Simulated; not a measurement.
**Zn: the effect of functional**

Crystal: Zn.

```xyz
3
Lattice="2.2682 -1.3085 0.0000 2.2682 1.3085 0.0000 -1.5917 0.0000 7.3004" Properties=species:S:1:pos:R:3 pbc="T T T"
Zn    2.9969    0.0000    2.4420
Zn   -0.0523    0.0000    4.8584
Zn    0.0000    0.0000    0.0000
```

This isn't the form of Zn at room conditions, which is hcp.

Alike in all runs:

```yaml
Program: an electronic-structure code
Task: band structure
Potentials_or_basis: all-electron LAPW, scalar-relativistic
Cutoff: 256 eV (chosen from the basis error)
Basis_error_allowed: 0.002 eV/atom
k_mesh: 12 × 12 × 4
Occupations: fermi-dirac, width 0.05 eV
Spin: no spin polarisation
```

| functional | pressure (GPa) |
| --- | --- |
| PBEsol | -1.3 |
| LDA | ? |
| r2SCAN | -0.1 |

**Question.** What does the run with functional LDA give?

**Answer.** Pressure -5.2 GPa.

Run times: 3 timed runs behind this (inputs of 3 atoms) took 31 to 35 s of wall time each, on 2 threads of Arm Neoverse V2. The hosts were shared, and the program was a development build.
